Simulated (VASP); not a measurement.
HfS2:

```
Hf S
1.0
     3.63966    0.00000    0.00000
    -1.81983    3.15204    0.00000
     0.00000    0.00000    6.05556
Hf S
1 2
Cartesian
  0.0000 0.0000 0.0000
  0.0000 2.1014 1.4294
  1.8198 1.0507 4.6262
```

The cell is a database's computed one.

```yaml
Program: VASP 6.6.1
Task: relaxation of cell and atoms
Functional: PBE
Dispersion: D4
Potentials_or_basis: VASP PAW PBE potentials, release 64 (Hf_pv, S)
Cutoff: 600 eV
k_mesh: 8 × 8 × 5
Occupations: fermi-dirac, width 0.05 eV
Spin: no spin polarisation
```

At the start: pressure -0.6 GPa; volume 23.16 Å³/atom.

Q: How do energy, volume and symmetry change on relaxing?

A: Over 11 steps the energy falls by 4.7 meV/atom and the volume is 22.05 Å³/atom (-4.8 %); space group P-3m1 (No. 164, to 0.05 Å).

The path:
```
step  energy change (eV)  largest force (eV/Å)  pressure (GPa)  volume (Å³)
   1              0.0000                0.1497           -0.57        69.47
   2             -0.0042                0.1836            0.24        68.64
   3             -0.0044                0.1929            0.44        68.40
   4             -0.0066                0.0392           -0.14        68.40
   5             -0.0066                0.0281           -0.19        68.40
   6             -0.0078                0.0273           -0.18        68.20
   7             -0.0110                0.0235           -0.14        67.57
   8             -0.0141                0.0156            0.01        66.32
   9             -0.0142                0.0138            0.02        66.14
  10             -0.0141                0.0257           -0.14        66.14
  11             -0.0142                0.0002           -0.04        66.14
```

Final structure:
```
CELL_PARAMETERS angstrom
3.61142 0.00000 0.00000
-1.80571 3.12759 0.00000
0.00000 0.00000 5.85578
ATOMIC_POSITIONS crystal
Hf 0.00000 0.00000 0.00000
S 0.33333 0.66667 0.24766
S 0.66667 0.33333 0.75234
```

The PBE+D4 cell relaxation behind this (3 atoms in its input) needed 2 min (wall time) on one MPI rank of Intel Xeon 6975P-C (Granite Rapids). Launch command: `mpirun -np 1 vasp_std > vasp.out`. The host was shared with other jobs, which can slow a run.
